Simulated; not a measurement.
Wanted: the native input for a run.

```
Task                : relaxation of cell and atoms
Functional          : PBE
Potentials or basis : built-in PAW
Cutoff              : 420 eV (not typed: the program's choice for these potentials)
k mesh              : 5 × 7 × 3
Occupations         : fermi-dirac, width 0.05 eV
Spin                : no spin polarisation
```

Crystal: ZrSe3.

```
Zr Se
1.0
     5.41090    0.00000    0.00000
     0.00000    3.74880    0.00000
    -1.22942    0.00000    9.36363
Zr Se
2 6
Direct
  0.71500 0.75000 0.34400
  0.28500 0.25000 0.65600
  0.11200 0.75000 0.83100
  0.88800 0.25000 0.16900
  0.54400 0.75000 0.82600
  0.45600 0.25000 0.17400
  0.23800 0.75000 0.44600
  0.76200 0.25000 0.55400
```

One way to write it, as run:

input.yaml

```yaml
crystal:
  lattice:
    - [5.4109, 0.0, 0.0]
    - [0.0, 3.7488, 0.0]
    - [-1.2294209091, 0.0, 9.3636349901]
  atoms:
    - { symbol: Zr, position: [0.715, 0.75, 0.344] }
    - { symbol: Zr, position: [0.285, 0.25, 0.656] }
    - { symbol: Se, position: [0.112, 0.75, 0.831] }
    - { symbol: Se, position: [0.888, 0.25, 0.169] }
    - { symbol: Se, position: [0.544, 0.75, 0.826] }
    - { symbol: Se, position: [0.456, 0.25, 0.174] }
    - { symbol: Se, position: [0.238, 0.75, 0.446] }
    - { symbol: Se, position: [0.762, 0.25, 0.554] }
hamiltonian:
  xc: pbe
  pseudopotentials: { kind: paw }
kpoints:
  mp_grid: { grid: [5, 7, 3] }
scf:
  occupations: { method: fermi_dirac, width: 0.05 }
output:
  forces: true
  stress: true
  eigenvalues: true
relax:
  f_tol: 0.01
  max_steps: 40
  cell: { stress_tol: 0.05 }
```

Potentials or basis: built-in PAW.

Run with:

```sh
$ dft run input.yaml --threads 4 --pin off --max-ram 11264MiB --backend cpu --events-out ev --progress --plain --runs-dir out
```

Results of the run:

```yaml
Relaxed_volume: 26.41 Å³/atom
Relaxed_cell: a = 5.475 Å, b = 3.782 Å, c = 10.273 Å, α = 90.00°, β = 96.80°, γ = 90.00°
Space_group_after_relaxing_to_0.05_Å: P2_1/m (No. 11)
Energy_gained_by_relaxing: 14.4 meV/atom
Ionic_steps: 8
Pressure_after_relaxing: 0.0 GPa
Largest_force_after_relaxing: 0.005 eV/Å
Band_gap_on_the_k_mesh: 0.62 eV, indirect (least direct gap 0.64 eV)
```

Caveat: odd divisions of the mesh miss points on the zone boundary, where band edges often lie, so the gap on the mesh can be too wide; the plane-wave basis is chosen anew once the cell has moved, so the energies of steps on either side of that aren't comparable; this functional lacks dispersion, which binds the layers, so the pressure and a relaxed spacing across them are unreliable.

Wall time 73 s on 4 threads of Arm Neoverse V1 (shared host), peak memory 0.86 GiB.
